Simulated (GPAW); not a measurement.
Runs of GPAW 26.7.0 on CSO. It takes space group Cm (No. 8, monoclinic). Conventional cell: a = 5.201 Å, b = 7.256 Å, c = 4.245 Å, α = 90.00°, β = 102.67°, γ = 90.00°. Around S (site symmetry m) lie 1 C at 1.56 Å. Around O (site symmetry m) lie 1 C at 1.18 Å. C (site symmetry m) is surrounded by 1 O at 1.18 Å. The cell comes from a database or a generator and needn't be the stable form of this composition.

```csv
task,level,potentials or basis,cell,k mesh,band path,band points,mesh quality,gap on the mesh (eV),pressure (GPa),V0 of scaled cells (Å³/atom),B0 (GPa),largest force (eV/Å)
equation of state,PBEsol,"PAW data sets generated in the run's folder for this functional, pw",as given,4 × 4 × 4,-,-,coarse,-,-,25.88,63,-
single point,PBE,"GPAW PAW data sets (gpaw-data 1.2.1), pw",as given,7 × 7 × 7,-,-,not flagged,4.92,(b),-,-,(a)
equation of state,LDA,"the program's PAW data sets (release 1.2.1) made for this functional, pw",as given,4 × 4 × 4,-,-,coarse,-,-,25.23,(c),-
band structure,r2SCAN,"GPAW PAW data sets (gpaw-data 1.2.1), pw",as given,4 × 4 × 4,"GYFHZIF1,H1Y1XGN,MG",60,not flagged,5.37,-1.6,-,-,1.47
single point,PBE,"GPAW PAW data sets (gpaw-data 1.2.1), pw","atoms moved at random, drawn with an rms of 0.05 Å",7 × 7 × 7,-,-,not flagged,4.57,2.5,-,-,8.29
```

Alike in all rows: no spin polarisation; cutoff (eV) 800; smearing fermi-dirac 0.05 eV.

**Question.** Estimate the missing entries.

**Answer.** (a) 0.84; (b) 0.2; (c) 66.

Caveats: some runs use coarse meshes; the cell was scaled at fixed shape and fractional positions, which overstates the stiffness of a crystal with free parameters, most of all of layers and chains (some runs); an odd mesh through Γ misses points on the zone boundary, where band edges often lie (some runs); the PAW data sets were made with another functional, which shifts forces and pressure a little (some runs).

Wall time of the runs with 3 atoms in the input: PBE single point (2 runs), 45 to 71 s each; LDA equation of state, 73 s; PBEsol equation of state, 3.4 min; r2SCAN band structure, 4.1 min. They ran on one thread of AMD EPYC 9R45 (Zen 5) or Arm Neoverse V2. The times give a sense of scale, and aren't a controlled comparison. The hosts were shared with other jobs, which can slow a run.
